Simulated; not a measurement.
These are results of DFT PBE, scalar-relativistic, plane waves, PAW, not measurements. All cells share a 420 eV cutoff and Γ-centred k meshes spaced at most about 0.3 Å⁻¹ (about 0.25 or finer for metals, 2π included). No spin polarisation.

Temperature and zero-point effects are left out.

Two relaxed structures of Pd₄S:

A.

```yaml
crystal:
  lattice:
    - [0.00000, 3.68073, 3.68073]
    - [3.68073, 0.00000, 3.68073]
    - [3.68073, 3.68073, 0.00000]
  atoms:
    - { symbol: Pd, position: [0.37673, 0.87442, 0.87442] }
    - { symbol: Pd, position: [0.87442, 0.37673, 0.87442] }
    - { symbol: Pd, position: [0.87442, 0.87442, 0.37673] }
    - { symbol: Pd, position: [0.87442, 0.87442, 0.87442] }
    - { symbol: S, position: [0.50000, 0.50000, 0.50000] }
```

B.

```yaml
crystal:
  lattice:
    - [4.40849, 0.00000, 0.00000]
    - [-2.20425, 3.81787, 0.00000]
    - [0.00000, 0.00000, 7.05942]
  atoms:
    - { symbol: Pd, position: [0.00000, 0.00000, 0.69176] }
    - { symbol: Pd, position: [0.00000, 0.00000, 0.30823] }
    - { symbol: Pd, position: [0.33333, 0.66667, 0.00000] }
    - { symbol: Pd, position: [0.66667, 0.33333, 0.00000] }
    - { symbol: S, position: [0.00000, 0.00000, 0.00000] }
```

Question: Which would you expect to be lower, and how large is the difference?

Answer: They are level within the accuracy (2 meV/atom apart, with B the lower in these runs). A has space group F-43m (No. 216), 19.9 Å³/atom and no gap on its mesh; B has space group P6/mmm (No. 191), 23.8 Å³/atom and no gap. Counting Pd atoms around S (those within 1.25 times the shortest such distance or 1.15 times the sum of covalent radii; a plus sign parts nearer from farther groups; the shortest distance is added where it is long for a bond), A has S 12 from 3.1 Å and B has S 2+6. Even the lower one lies +0.65 eV/atom against the reference forms of the elements (uncorrected), so neither is stable at this level. In A, Pd has 6 Pd at 2.59–2.61 Å and 3 S at 3.05 Å; S is surrounded by 12 Pd at 3.05 Å. In B, Pd on a site of symmetry 6mm is surrounded by 1 S at 2.18 Å, 1 Pd at 2.71 Å and 6 Pd at 3.35 Å; Pd on a site of symmetry -6m2 has 3 S at 2.55 Å, 3 Pd at 2.55 Å and 6 Pd at 3.35 Å; S is surrounded by 2 Pd at 2.18 Å and 6 Pd at 2.55 Å. Both come from invented guesses. The lowest form computed isn't among them: it has space group P-42_1c (No. 114), 15.2 Å³/atom, is reached from a Materials Project cell and lies 0.83 eV/atom below the best shown.

The k mesh leaves some 4 meV/atom of noise in the energy of each metallic cell. Cells relaxed within their symmetry can be saddle points. Some candidate types were left out of the draw beforehand, so a known form may be missing.
